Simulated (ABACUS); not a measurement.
InAs:

```
In As
1.0
     0.00000    3.01800    3.01800
     3.01800    0.00000    3.01800
     3.01800    3.01800    0.00000
In As
1 1
Direct
  0.00000 0.00000 0.00000
  0.75000 0.75000 0.75000
```

Base run:

```yaml
Program: ABACUS 3.10.1
Functional: MS2
Potentials_or_basis: SG15 ONCV 1.2 PBE
Cutoff: 1320 eV
Density_cutoff: 5279 eV
Basis: plane waves
k_mesh: 5 × 5 × 5
Occupations: fermi-dirac, width 0.05 eV
Spin: no spin polarisation
```

Its results: band gap on the k mesh 0.33 eV, direct; pressure 29.6 GPa.

After a change of settings the same cell gave: band gap on the k mesh none (metal or under the smearing width); pressure 3.8 GPa. Which change was it?
A. functional from MS2 to rSCAN
B. functional from MS2 to M06-L
C. functional from MS2 to SCAN

B.

Caveats: some runs use coarse meshes; the potentials were made for another functional, which shifts forces and pressure; the pressure on the cell as given is tens of GPa (some runs); spin-orbit coupling is left out, which moves the levels of the heavy elements (some runs); an odd mesh through Γ misses points on the zone boundary, where band edges often lie (some runs); this crystal is a semiconductor, whose small gap the functional closes, so the metal is an error of the method (some runs).

Not every run made on this cell is shown here.

Cost: 5 timed runs behind this (inputs of 2 atoms) needed 16 to 53 s of wall time each (median 30 s), on 4 MPI ranks of various AMD EPYC and Intel Xeon processors. Among them: SCAN band structure, 16 s; MS2 band structure, 30 s; rSCAN band structure, 32 s; M06-L band structure, 53 s. The times give a sense of scale, and aren't a controlled comparison. The hosts were shared with other jobs.
